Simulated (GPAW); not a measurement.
# BiO (R3m) in GPAW: a series of runs, part 2 of 2

GPAW 26.7.0.

## (4) RPA correlation energy, PBE

File run.py:

```python
import numpy as np
from ase.io import read
from ase.units import Bohr, Ha
from gpaw import GPAW, PW, setup_paths
from gpaw.hybrids.energy import non_self_consistent_energy
from gpaw.xc.rpa import RPACorrelation

setup_paths.insert(0, '.')

atoms = read('POSCAR')

for x in [1.0]:
    ecuts = np.array([96.0, 120.0, 150])
    a = atoms.copy()
    a.set_cell(atoms.cell * x**(1 / 3), scale_atoms=True)
    calc = GPAW(mode=PW(600),
                xc='PBE',
                kpts={'size': (2, 2, 2), 'gamma': True},
                occupations={'name': 'fermi-dirac', 'width': 0.05},
                nbands=20,
                convergence={'density': 1e-06},
                symmetry={'point_group': False},
                maxiter=60,
                txt=f'gs-{x:.2f}.txt')
    a.calc = calc
    dft = a.get_potential_energy(force_consistent=True)
    calc.write(f'gs-{x:.2f}.gpw')
    exx = non_self_consistent_energy(calc, 'EXX').sum()
    calc.diagonalize_full_hamiltonian(nbands=int(a.get_volume() / Bohr**3 * (ecuts[-1] / Ha)**1.5 * 2**0.5 / 3 / np.pi**2 * 1.15) + 30)
    calc.write(f'full-{x:.2f}.gpw', mode='all')
    ec = RPACorrelation(f'full-{x:.2f}.gpw', ecut=ecuts, nfrequencies=6, skip_gamma=True, frequency_scale=2.5, txt=f'rpa-{x:.2f}.txt').calculate()
    slope, ec_inf = np.polyfit(ecuts**-1.5, ec, 1)
    print(f'V = {a.get_volume():.4f} A^3: DFT {dft:.5f}, EXX {exx:.5f}, correlation', *ec.round(5), f'extrapolated {ec_inf:.5f}, total {exx + ec_inf:.5f} eV', flush=True)
```

File POSCAR:

```
BiO
1.0
    1.9998985427      1.1546419620      3.1223286876
   -1.9998985427      1.1546419620      3.1223286876
    0.0000000000     -2.3092839240      3.1223286876
Bi O
1 1
Direct
    0.0072720000      0.0072720000      0.0072720000
    0.2677280000      0.2677280000      0.2677280000
```

Potentials or basis: PAW data sets generated in the run's folder for this functional, pw.

Command:

```console
$ gpaw-setup -x -f PBE Bi O
$ OMP_NUM_THREADS=1 python run.py
```

Standard output:

```text
Using integrator: PointIntegrator
FrequencyDescriptor(from 0.000+0.008j to 0.000+800.000j eV, 6 points)
Nonperiodic BCs:  [False False False]
Using integrator: PointIntegrator
FrequencyDescriptor(from 0.000+0.008j to 0.000+800.000j eV, 6 points)
Nonperiodic BCs:  [False False False]
Integrating chi0 body.

Symmetries of q_c:
    Direct symmetries (Uq -> q): 1
    Indirect symmetries (TUq -> q): 1
In total 2 allowed symmetries.

  ( 1  0  0)  (-1  0  0)
  ( 0  1  0)  ( 0 -1  0)
  ( 0  0  1)  ( 0  0 -1)

8 groups of equivalent kpoints. 0.0% reduction.

Integral kind: hermitian response function
Integrating chi0 body.

Symmetries of q_c:
    Direct symmetries (Uq -> q): 1
    Indirect symmetries (TUq -> q): 1
In total 2 allowed symmetries.

  ( 1  0  0)  (-1  0  0)
  ( 0  1  0)  ( 0 -1  0)
  ( 0  0  1)  ( 0  0 -1)

8 groups of equivalent kpoints. 0.0% reduction.

Integral kind: hermitian response function
Integrating chi0 body.

Symmetries of q_c:
    Direct symmetries (Uq -> q): 1
    Indirect symmetries (TUq -> q): 1
In total 2 allowed symmetries.

  ( 1  0  0)  (-1  0  0)
  ( 0  1  0)  ( 0 -1  0)
  ( 0  0  1)  ( 0  0 -1)

8 groups of equivalent kpoints. 0.0% reduction.

Integral kind: hermitian response function
Integrating chi0 body.

Symmetries of q_c:
    Direct symmetries (Uq -> q): 1
    Indirect symmetries (TUq -> q): 1
In total 2 allowed symmetries.

  ( 1  0  0)  (-1  0  0)
  ( 0  1  0)  ( 0 -1  0)
  ( 0  0  1)  ( 0  0 -1)

8 groups of equivalent kpoints. 0.0% reduction.

Integral kind: hermitian response function
Integrating chi0 body.

Symmetries of q_c:
    Direct symmetries (Uq -> q): 1
    Indirect symmetries (TUq -> q): 1
In total 2 allowed symmetries.

  ( 1  0  0)  (-1  0  0)
  ( 0  1  0)  ( 0 -1  0)
  ( 0  0  1)  ( 0  0 -1)

8 groups of equivalent kpoints. 0.0% reduction.

Integral kind: hermitian response function
Integrating chi0 body.

Symmetries of q_c:
    Direct symmetries (Uq -> q): 1
    Indirect symmetries (TUq -> q): 1
In total 2 allowed symmetries.

  ( 1  0  0)  (-1  0  0)
  ( 0  1  0)  ( 0 -1  0)
  ( 0  0  1)  ( 0  0 -1)

8 groups of equivalent kpoints. 0.0% reduction.

Integral kind: hermitian response function
Integrating chi0 body.

Symmetries of q_c:
    Direct symmetries (Uq -> q): 1
    Indirect symmetries (TUq -> q): 1
In total 2 allowed symmetries.

  ( 1  0  0)  (-1  0  0)
  ( 0  1  0)  ( 0 -1  0)
  ( 0  0  1)  ( 0  0 -1)

8 groups of equivalent kpoints. 0.0% reduction.

Integral kind: hermitian response function
Integrating chi0 body.

Symmetries of q_c:
    Direct symmetries (Uq -> q): 1
    Indirect symmetries (TUq -> q): 1
In total 2 allowed symmetries.

  ( 1  0  0)  (-1  0  0)
  ( 0  1  0)  ( 0 -1  0)
  ( 0  0  1)  ( 0  0 -1)

8 groups of equivalent kpoints. 0.0% reduction.

Integral kind: hermitian response function
Integrating chi0 body.

Symmetries of q_c:
    Direct symmetries (Uq -> q): 1
    Indirect symmetries (TUq -> q): 1
In total 2 allowed symmetries.

  ( 1  0  0)  (-1  0  0)
  ( 0  1  0)  ( 0 -1  0)
  ( 0  0  1)  ( 0  0 -1)

8 groups of equivalent kpoints. 0.0% reduction.

Integral kind: hermitian response function
Integrating chi0 body.

Symmetries of q_c:
    Direct symmetries (Uq -> q): 1
    Indirect symmetries (TUq -> q): 1
In total 2 allowed symmetries.

  ( 1  0  0)  (-1  0  0)
  ( 0  1  0)  ( 0 -1  0)
  ( 0  0  1)  ( 0  0 -1)

8 groups of equivalent kpoints. 0.0% reduction.

Integral kind: hermitian response function
Integrating chi0 body.

Symmetries of q_c:
    Direct symmetries (Uq -> q): 1
    Indirect symmetries (TUq -> q): 1
In total 2 allowed symmetries.

  ( 1  0  0)  (-1  0  0)
  ( 0  1  0)  ( 0 -1  0)
  ( 0  0  1)  ( 0  0 -1)

8 groups of equivalent kpoints. 0.0% reduction.

Integral kind: hermitian response function
Integrating chi0 body.

Symmetries of q_c:
    Direct symmetries (Uq -> q): 1
    Indirect symmetries (TUq -> q): 1
In total 2 allowed symmetries.

  ( 1  0  0)  (-1  0  0)
  ( 0  1  0)  ( 0 -1  0)
  ( 0  0  1)  ( 0  0 -1)

8 groups of equivalent kpoints. 0.0% reduction.

Integral kind: hermitian response function
Integrating chi0 body.

Symmetries of q_c:
    Direct symmetries (Uq -> q): 1
    Indirect symmetries (TUq -> q): 1
In total 2 allowed symmetries.

  ( 1  0  0)  (-1  0  0)
  ( 0  1  0)  ( 0 -1  0)
  ( 0  0  1)  ( 0  0 -1)

8 groups of equivalent kpoints. 0.0% reduction.

Integral kind: hermitian response function
Integrating chi0 body.

Symmetries of q_c:
    Direct symmetries (Uq -> q): 1
    Indirect symmetries (TUq -> q): 1
In total 2 allowed symmetries.

  ( 1  0  0)  (-1  0  0)
  ( 0  1  0)  ( 0 -1  0)
  ( 0  0  1)  ( 0  0 -1)

8 groups of equivalent kpoints. 0.0% reduction.

Integral kind: hermitian response function
Integrating chi0 body.

Symmetries of q_c:
    Direct symmetries (Uq -> q): 1
    Indirect symmetries (TUq -> q): 1
In total 2 allowed symmetries.

  ( 1  0  0)  (-1  0  0)
  ( 0  1  0)  ( 0 -1  0)
  ( 0  0  1)  ( 0  0 -1)

8 groups of equivalent kpoints. 0.0% reduction.

Integral kind: hermitian response function
Integrating chi0 body.

Symmetries of q_c:
    Direct symmetries (Uq -> q): 1
    Indirect symmetries (TUq -> q): 1
In total 2 allowed symmetries.

  ( 1  0  0)  (-1  0  0)
  ( 0  1  0)  ( 0 -1  0)
  ( 0  0  1)  ( 0  0 -1)

8 groups of equivalent kpoints. 0.0% reduction.

Integral kind: hermitian response function
Integrating chi0 body.

Symmetries of q_c:
    Direct symmetries (Uq -> q): 1
    Indirect symmetries (TUq -> q): 1
In total 2 allowed symmetries.

  ( 1  0  0)  (-1  0  0)
  ( 0  1  0)  ( 0 -1  0)
  ( 0  0  1)  ( 0  0 -1)

8 groups of equivalent kpoints. 0.0% reduction.

Integral kind: hermitian response function
Integrating chi0 body.

Symmetries of q_c:
    Direct symmetries (Uq -> q): 1
    Indirect symmetries (TUq -> q): 1
In total 2 allowed symmetries.

  ( 1  0  0)  (-1  0  0)
  ( 0  1  0)  ( 0 -1  0)
  ( 0  0  1)  ( 0  0 -1)

8 groups of equivalent kpoints. 0.0% reduction.

Integral kind: hermitian response function
Integrating chi0 body.

Symmetries of q_c:
    Direct symmetries (Uq -> q): 1
    Indirect symmetries (TUq -> q): 1
In total 2 allowed symmetries.

  ( 1  0  0)  (-1  0  0)
  ( 0  1  0)  ( 0 -1  0)
  ( 0  0  1)  ( 0  0 -1)

8 groups of equivalent kpoints. 0.0% reduction.

Integral kind: hermitian response function
Integrating chi0 body.

Symmetries of q_c:
    Direct symmetries (Uq -> q): 1
    Indirect symmetries (TUq -> q): 1
In total 2 allowed symmetries.

  ( 1  0  0)  (-1  0  0)
  ( 0  1  0)  ( 0 -1  0)
  ( 0  0  1)  ( 0  0 -1)

8 groups of equivalent kpoints. 0.0% reduction.

Integral kind: hermitian response function
Integrating chi0 body.

Symmetries of q_c:
    Direct symmetries (Uq -> q): 1
    Indirect symmetries (TUq -> q): 1
In total 2 allowed symmetries.

  ( 1  0  0)  (-1  0  0)
  ( 0  1  0)  ( 0 -1  0)
  ( 0  0  1)  ( 0  0 -1)

8 groups of equivalent kpoints. 0.0% reduction.

Integral kind: hermitian response function
```

rpa-1.00.txt:

```text
Non-self-consistent RPA correlation energy

Atoms                          : BiO
Ground state XC functional     : PBE
Valence electrons              : 21
Number of bands                : 237
Number of spins                : 1
Number of k-points             : 8
Number of irreducible k-points : 8
Number of irreducible q-points : 8

    q: [0.0000 0.0000 0.0000] - weight: 0.125
    q: [0.0000 0.0000 0.5000] - weight: 0.125
    q: [0.0000 0.5000 0.0000] - weight: 0.125
[... 75 lines left out ...]
q = [0.500 0.500 0.500]
E_cut = 96 eV / Bands = 88:
E_c(q) = -14.631 eV
E_cut = 120 eV / Bands = 132:
E_c(q) = -16.679 eV
E_cut = 150 eV / Bands = 180:
E_c(q) = -17.957 eV

==========================================================

Total correlation energy:
    96:   -12.9637 eV
   120:   -14.4308 eV
   150:   -15.7578 eV

Extrapolated energies:
    96 - 120:  -18.121 eV
   120 - 150:  -19.096 eV
```

These settings aren't checked as converged: the numbers below hold their error.

Results:

* Free energy: -11.7261 eV
* Band gap on the k mesh, mean-field level: none (metal or under the smearing width)

Caveat: the k mesh is coarse (spacing up to 0.97 Å⁻¹), so the values aren't converged; the response cutoff is short for absolute correlation energies; RPA of a metal hangs on this mesh; spin-orbit coupling is left out, which moves the levels of the heavy elements; an odd number of electrons without spin polarisation forces a metal; a magnetic or distorted state may lie lower.
